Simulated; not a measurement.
Take a crystal in which Cl has been replaced by I on all its sites, with the cell rescaled by a rough guess (in some cases also distorted within its space group) and nothing relaxed:

```xyz
3
Lattice="2.1869 1.2626 6.8018 -2.1869 1.2626 6.8018 0.0000 -2.5252 6.8018" Properties=species:S:1:pos:R:3 pbc="T T T"
Cd    0.0000    0.0000    0.0000
I     0.0000    0.0000   15.2611
I     0.0000    0.0000    5.1443
```

Method: DFT PBE, scalar-relativistic, plane waves, PAW.

Settings: cutoff 420 eV, Γ-centred mesh 9×9×9 on the computed 3-atom cell, Gaussian smearing of 0.02 eV; no spin polarisation.

Question: Will this cell want to expand or contract, and how hard?

Answer: The pressure is 0.6 GPa (positive in compression), so the cell would expand.

Question: Is it a metal on this mesh?

Answer: No: the gap is 2.17 eV, the least direct gap 2.25 eV.

Question: What is its energy against the elements in their standard states?

Answer: -0.580 eV/atom at this unrelaxed geometry, with the elements in the same functional.

Spin-orbit coupling is left out, which matters for the bands of heavy elements. An odd mesh misses points on the zone edge, so a gap read on it can be too wide. The cell holds layers, and where no dispersion correction was added their binding is poorly described.

This form isn't the usual stable structure of the compound.

Timing: 3 timed runs behind this (inputs of 2 to 4 atoms) took 6.9 to 13 s of wall time each, on one thread (processor not recorded). Among them: PBE single point, 6.9 s. The program was a development build.
